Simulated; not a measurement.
Relaxation: K2TiF6

Launch command:

```bash
dft run input.yaml --threads 2 --pin off --max-ram 3584MiB --backend cpu --events-out ev --progress --plain --runs-dir out
```

input.yaml:

```yaml
crystal:
  lattice:
    - [5.796029, 0.0, 0.0]
    - [-2.898015, 5.019513, 0.0]
    - [0.0, 0.0, 4.722014]
  atoms:
    - { symbol: F, position: [0.156, 0.844, 0.244] }
    - { symbol: F, position: [0.156, 0.312, 0.244] }
    - { symbol: F, position: [0.688, 0.844, 0.244] }
    - { symbol: F, position: [0.844, 0.156, 0.756] }
    - { symbol: F, position: [0.312, 0.156, 0.756] }
    - { symbol: F, position: [0.844, 0.688, 0.756] }
    - { symbol: Ti, position: [0.0, 0.0, 0.0] }
    - { symbol: K, position: [0.3333, 0.6667, 0.7] }
    - { symbol: K, position: [0.6667, 0.3333, 0.3] }
  symmetry: { tolerance: 0.0003 }
kpoints:
  mp_grid: { grid: [6, 6, 4], shift: [0, 0, 0] }
magnetization:
  spin_polarized: false
scf:
  occupations: { method: fermi_dirac }
  lower_state_search: "off"
hamiltonian:
  pseudopotentials: { kind: paw }
  xc: pbe
basis:
  ecutwfc: 420
  fft_grid_basis: typed
relax:
  max_steps: 40
  cell: { p_target: 0.0 }
output:
  forces: true
  stress: true
  eigenvalues: true
  bader: true
  populations: true
  elf: true
  write_potential: true
  volumetric_format: npy
  dos:
    e_range: [-12, 8]
    de: 0.05
    projected: { site_lists: { F: [F], K: [K], Ti: [Ti] } }
checkpoint:
  read: saved_state
```

Origin of the cell: a database entry, scaled a little.

The smearing width isn't typed, so it takes its default of 0.1 eV.

The saved state is a converged single point of the same cell.

Excerpt of the output:

```
SCF iter   1: F=—  HF=-10437.815979 eV  Δρ=5.26e-4  dr2=2.01e-4
SCF iter   2: F=—  HF=-10437.816588 eV  Δρ=2.60e-4  dr2=6.35e-5
SCF iter   3: F=—  HF=-10437.816882 eV  Δρ=1.42e-4  dr2=1.88e-5
SCF iter   4: F=—  HF=-10437.816960 eV  Δρ=4.33e-5  dr2=3.07e-6
SCF iter   5: F=—  HF=-10437.816968 eV  Δρ=1.21e-5  dr2=1.47e-7
SCF iter   6: F=-10437.816968 eV  HF=-10437.816968 eV  Δρ=1.57e-6  dr2=4.10e-9
relax step   1: F+E_penalty+E_count = -10437.816968 eV  Δ(F+E_penalty+E_count) = +0.000e0 eV  max|allowed force component| = 1.056e0 eV/Å  Δτ_max = 0.0000 Å  P = -3.541 GPa  Ω = 137.379 Å³  ( […]
relax step   2: F+E_penalty+E_count = -10437.985745 eV  Δ(F+E_penalty+E_count) = -1.688e-1 eV  max|allowed force component| = 3.364e-1 eV/Å  Δτ_max = 0.1871 Å  P = -2.169 GPa  Ω = 146.875 Å³ […]
relax step   3: F+E_penalty+E_count = -10438.125632 eV  Δ(F+E_penalty+E_count) = -1.399e-1 eV  max|allowed force component| = 8.177e-2 eV/Å  Δτ_max = 0.1271 Å  P = -0.392 GPa  Ω = 140.162 Å³ […]
relax step   4: F+E_penalty+E_count = -10438.131374 eV  Δ(F+E_penalty+E_count) = -5.742e-3 eV  max|allowed force component| = 2.896e-2 eV/Å  Δτ_max = 0.0182 Å  P = +0.040 GPa  Ω = 139.596 Å³ […]
relax step   5: F+E_penalty+E_count = -10438.131649 eV  Δ(F+E_penalty+E_count) = -2.746e-4 eV  max|allowed force component| = 8.831e-3 eV/Å  Δτ_max = 0.0181 Å  P = +0.060 GPa  Ω = 139.927 Å³ […]
relax step   6: F+E_penalty+E_count = -10438.131395 eV  Δ(F+E_penalty+E_count) = +2.544e-4 eV  max|allowed force component| = 9.413e-4 eV/Å  Δτ_max = 0.0040 Å  P = +0.006 GPa  Ω = 140.029 Å³ […]
relax step   7: F+E_penalty+E_count = -10438.141182 eV  Δ(F+E_penalty+E_count) = -9.788e-3 eV  max|allowed force component| = 9.387e-4 eV/Å  Δτ_max = 0.0000 Å  P = +0.158 GPa  Ω = 140.029 Å³  stress off target by 1.78e-1 GPa […]
relax step   8: F+E_penalty+E_count = -10438.139454 eV  Δ(F+E_penalty+E_count) = +1.728e-3 eV  max|allowed force component| = 9.939e-4 eV/Å  Δτ_max = 0.0027 Å  P = +0.026 GPa  Ω = 140.696 Å³ […]
relax step   9: F+E_penalty+E_count = -10438.141541 eV  Δ(F+E_penalty+E_count) = -2.087e-3 eV  max|allowed force component| = 9.377e-4 eV/Å  Δτ_max = 0.0000 Å  P = +0.041 GPa  Ω = 140.696 Å³  stress off target by 4.15e-2 GPa […]
SCF 9 converged in 6 iterations: F = -10438.141541 eV  dr2 = 1.63e-11
basis re-selected at this cell: Δ(F+E_penalty+E_count) = -2.087e-3 eV, ΔP = +0.015 GPa vs the last step (what re-selecting the basis moved, of the pressure what is left beyond the Pulay corre […]
SCF converged after 6 iterations
Free energy (F): -10438.141541 eV
Harris-Foulkes:  -10438.141541 eV  (|F-HF|=9.09e-12)
Internal energy: -10438.141541 eV  (E = F + TS)
E sigma→0 (E₀):  -10438.141541 eV
Fermi energy:    3.495877 eV
--- Per-component energies (eV) ---
  E_band       = -714.939526
  E_kinetic    = 2017.319800
  E_local      = -6352.190674  (includes V_loc(G=0)·N_el)
  E_nonlocal   = 465.895961
  E_hartree    = 2419.992589
  E_xc         = -848.737669
  E_vxc        = -1067.960528  (∫ρ·V_xc dr)
  E_paw        = -3809.839869  (= ΣΔE_a)
  E_vpaw       = -618.001608  (= ΣTr[D̂ρ^β])
  E_aug_tail   = 0.012439  (compensation charges beyond the density's cutoff)
  E_ewald      = -4330.594118
  E_smearing   = -0.000000  (= −TS)
  Σ components = -10438.141541   (vs F -10438.141541, Δ=0.00e0)
--- Forces (eV/Å), atoms counted from 1 ---
  atom   1  F      0.000181    -0.000104    -0.000754
  atom   2  F     -0.000000     0.000209    -0.000754
  atom   3  F     -0.000181    -0.000104    -0.000754
  atom   4  F     -0.000181     0.000104     0.000754
  atom   5  F      0.000181     0.000104     0.000754
  atom   6  F      0.000000    -0.000209     0.000754
  atom   7  Ti     0.000000     0.000000     0.000000
  atom   8  K     -0.000000    -0.000000     0.000938
  atom   9  K      0.000000     0.000000    -0.000938
  max |Σ_I F_I| component: 8.49e-19 eV/Å
--- Stress (GPa, compression-positive) ---
        0.041515       0.000000       0.000000
        0.000000       0.041515      -0.000000
        0.000000      -0.000000       0.040236
  P = ⅓ Tr σ = 0.0411 GPa (0.411 kbar)
--- Relaxed structure (7 steps of the walk, 7 accepted, 2 SCFs on fresh bases) ---
  F+E_penalty+E_count = -10438.141541 eV   max|allowed force component| = 9.377e-4 eV/Å   (the final SCF, on the basis selected at the relaxed cell)
  cell:  # Å, volume = 140.6959 Å³
    - [5.832780, 2.905e-7, 1.890e-18]
    - [-2.916390, 5.051335, -3.780e-18]
    - [1.539e-18, -2.666e-18, 4.775290]
  atoms:
    - { symbol: F, position: [0.155095, 0.844905, 0.221434] }
    - { symbol: F, position: [0.155095, 0.310189, 0.221434] }
    - { symbol: F, position: [0.689811, 0.844905, 0.221434] }
    - { symbol: F, position: [0.844905, 0.155095, 0.778566] }
    - { symbol: F, position: [0.310189, 0.155095, 0.778566] }
    - { symbol: F, position: [0.844905, 0.689811, 0.778566] }
    - { symbol: Ti, position: [0.0, 1.547e-19, 0.0] }
    - { symbol: K, position: [0.333333, 0.666667, 0.695523] }
    - { symbol: K, position: [0.666667, 0.333333, 0.304477] }
--- Löwdin populations: 9 sites ---
  site symbol       q [e]
     0      F      7.5082
     1      F      7.5082
     2      F      7.5082
     3      F      7.5082
     4      F      7.5082
     5      F      7.5082
     6     Ti     10.4147
     7      K      8.1682
     8      K      8.1682
  spilling = 0.002775 (of n_electrons = 72.000000)
--- Bader charges: 9 sites ---
  site symbol  charge [e]  shift [e]
     0      F     -0.7092     0.0009
     1      F     -0.7092     0.0009
     2      F     -0.7092     0.0009
     3      F     -0.7092     0.0009
     4      F     -0.7091     0.0009
     5      F     -0.7092     0.0009
     6     Ti      2.4350     0.0053
     7      K      0.9100     0.0000
     8      K      0.9100     0.0000
  estimated error of the sums over rays = 5.3e-4 e
```

Before:

Space group P-3m1 (No. 164); the run's cell has a = 5.796 Å, b = 5.796 Å, c = 4.722 Å, α = 90.00°, β = 90.00°, γ = 120.00°. Shortest distances: F–Ti 1.94 Å, F–F 2.71 Å, F–K 2.79 Å.

After:

Space group P-3m1 (No. 164); the run's cell has a = 5.833 Å, b = 5.833 Å, c = 4.775 Å, α = 90.00°, β = 90.00°, γ = 120.00°. Shortest distances: F–Ti 1.89 Å, F–F 2.63 Å, F–K 2.89 Å.

```yaml
Free_energy_lowered_by: 36.1 meV/atom
Volume_change: 2.41 %
Final_pressure: 0.04 GPa
Relaxation_steps_listed: 9
Gap_on_the_mesh: 4.88 eV
```

Caveats: the relaxation held the start's symmetry, so the end may be a saddle point.

The run took 51 s on 2 threads of Intel(R) Xeon(R) Platinum 8488C (Sapphire Rapids), with other jobs on the host, peak memory 0.56 GiB, from a saved density.
